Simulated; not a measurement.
Sn2Ir: strain energy, fitted

Sn2Ir, Fm-3m, a = 6.347 Å. The structure is a COD entry; whether it is the stable form wasn't checked. The program: PBEsol, PAW, 420 eV, Γ-centred 8×8×6 mesh on 6 atoms, Gaussian smearing 0.10 eV; no spin polarisation. Series: equal strain along all axes, cell held, atoms fixed by symmetry; x is the strain in per cent. y is the free energy over the unstrained cell, V0 = 21.312 Å³/atom.

| x (%) | y (meV/atom) |
| --- | --- |
| -4.5 | 186.35 |
| -3.0 | 77.05 |
| -1.5 | 17.58 |
| 0.0 | 0.00 |
| 1.5 | ? |
| 3.0 | 60.42 |
| 4.5 | 127.76 |

**Question.** Fit y = c2 x² + c3 x³ to the other rows, turn c2 into a modulus, and predict the missing energy.

**Answer.** Least squares on the rows shown. y = 7.7342 x² − 0.32022 x³. In eV per unit strain² c2 is 77.34; the stiffness is B for this strain (E = 9/2 B V0 ε², shape held): 2 × 77.34 × 160.2 / (9 × 21.312) = 129 GPa. The unstrained cell keeps some stress along the strain, worth a slope of 0.33 meV/atom per %, which the form leaves out. At x = 1.5 the fit asked for gives 16.32 meV/atom. The run gave 16.25 meV/atom, so the fit is 0.07 meV/atom too high, within the rms miss on the fitted rows (0.77 meV/atom).

Spin–orbit coupling is left out, which can shift energies with elements as heavy as these.

Timing: 7 of the runs behind this (PBEsol single point; inputs of 6 atoms) took 38 to 65 s of wall time each (median 43 s), on one thread of Arm Neoverse N1. Launch command: `dft run input.yaml --threads 1 --pin off --max-ram 1331MiB --backend cpu --events-out ev --progress --plain --runs-dir out`. The hosts were shared, and the program was a development build.
